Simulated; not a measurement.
Wanted: the native input for a run.

| Property | Result |
| --- | --- |
| Task | band structure |
| Functional | PBE |
| Potentials or basis | built-in PAW |
| Cutoff | 420 eV (not typed: the program's choice for these potentials) |
| k mesh | 8 × 5 × 2 |
| Occupations | fermi-dirac, width 0.05 eV |
| Spin | no spin polarisation |
| Path | [["G", "X", "S", "Y", "G", "Z", "U", "R", "T", "Z"], ["Y", "T"], ["U", "X"], ["S", "R"]] |
| Points for each segment of the path | 10 |

The system is Te2W.

```
W Te
1.0
     3.49600    0.00000    0.00000
     0.00000    6.28200    0.00000
     0.00000    0.00000   14.07000
W Te
4 8
Direct
  0.00000 0.90050 0.50000
  0.50000 0.09950 0.00000
  0.50000 0.54140 0.51490
  0.00000 0.45860 0.01490
  0.50000 0.80020 0.36000
  0.00000 0.19980 0.86000
  0.00000 0.85170 0.11070
  0.50000 0.14830 0.61070
  0.50000 0.35590 0.15510
  0.00000 0.64410 0.65510
  0.00000 0.29410 0.40350
  0.50000 0.70590 0.90350
```

One way to write it, as run:

input.yaml

```yaml
crystal:
  lattice:
    - [3.496, 0.0, 0.0]
    - [0.0, 6.282, 0.0]
    - [0.0, 0.0, 14.07]
  atoms:
    - { symbol: W, position: [0.0, 0.9005, 0.5] }
    - { symbol: W, position: [0.5, 0.0995, 0.0] }
    - { symbol: W, position: [0.5, 0.5414, 0.5149] }
    - { symbol: W, position: [0.0, 0.4586, 0.0149] }
    - { symbol: Te, position: [0.5, 0.8002, 0.36] }
    - { symbol: Te, position: [0.0, 0.1998, 0.86] }
    - { symbol: Te, position: [0.0, 0.8517, 0.1107] }
    - { symbol: Te, position: [0.5, 0.1483, 0.6107] }
    - { symbol: Te, position: [0.5, 0.3559, 0.1551] }
    - { symbol: Te, position: [0.0, 0.6441, 0.6551] }
    - { symbol: Te, position: [0.0, 0.2941, 0.4035] }
    - { symbol: Te, position: [0.5, 0.7059, 0.9035] }
hamiltonian:
  xc: pbe
  pseudopotentials: { kind: paw }
kpoints:
  mp_grid: { grid: [8, 5, 2] }
  band_path:
    path:
      - [[0.0, 0.0, 0.0], [0.5, 0.0, 0.0], [0.5, 0.5, 0.0], [0.0, 0.5, 0.0], [0.0, 0.0, 0.0], [0.0, 0.0, 0.5], [0.5, 0.0, 0.5], [0.5, 0.5, 0.5], [0.0, 0.5, 0.5], [0.0, 0.0, 0.5]]
      - [[0.0, 0.5, 0.0], [0.0, 0.5, 0.5]]
      - [[0.5, 0.0, 0.5], [0.5, 0.0, 0.0]]
      - [[0.5, 0.5, 0.0], [0.5, 0.5, 0.5]]
    npoints: 10
scf:
  occupations: { method: fermi_dirac, width: 0.05 }
  n_extra_bands: 30
output:
  forces: true
  stress: true
  eigenvalues: true
  fatbands: false
```

Potentials or basis: built-in PAW.

Run with:

```console
$ dft run input.yaml --threads 4 --pin off --max-ram 11264MiB --backend cpu --events-out ev --progress --plain --runs-dir out
```

It gave:

```yaml
Pressure: 2.5 GPa
Largest_force: 0.219 eV/Å
Band_gap_on_the_k_mesh: none (metal or under the smearing width)
```

Caveat: spin-orbit coupling is left out, which moves the levels of the heavy elements; this functional lacks dispersion, which binds the layers, so the pressure and a relaxed spacing across them are unreliable.

Run time: 2.3 min on 4 threads of Arm Neoverse V1, with other jobs on the host, peak memory 2.6 GiB.
